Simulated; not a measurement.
## AlNi3: equation of state with r2SCAN

AlNi3:

```
Ni Al
1.0
     0.00000    2.80189    2.80189
     2.80189    0.00000    2.80189
     2.80189    2.80189    0.00000
Ni Al
3 1
Direct
  0.75000 0.75000 0.75000
  0.00000 0.00000 0.00000
  0.25000 0.25000 0.25000
  0.50000 0.50000 0.50000
```

The cell comes from a database or a generator and needn't be the stable form of this composition.

```
Program             : unnamed code
Task                : equation of state
Functional          : r2SCAN
Potentials or basis : all-electron LAPW, scalar-relativistic
Basis error allowed : 0.002 eV/atom
k mesh              : 8 × 8 × 8
Occupations         : fermi-dirac, width 0.05 eV
Spin                : collinear spin, ferromagnetic start
Starting moments    : [1.0, 1.0, 1.0, 0.0] μB
```

* Equilibrium volume: 11.00 Å³/atom
* Bulk modulus: 200 GPa
* Pressure derivative of the bulk modulus: 4.6

Energy against volume, from the lowest point:
```csv
volume (Å³/atom),energy (meV/atom)
10.338,27.83
10.558,11.91
10.778,2.89
10.998,0.00
11.218,2.62
11.438,10.16
11.658,22.08
```

All runs of the series together: 3.9 min on 4 threads of Arm Neoverse V2, on a shared host.

Caveat: the starting moments weren't kept.
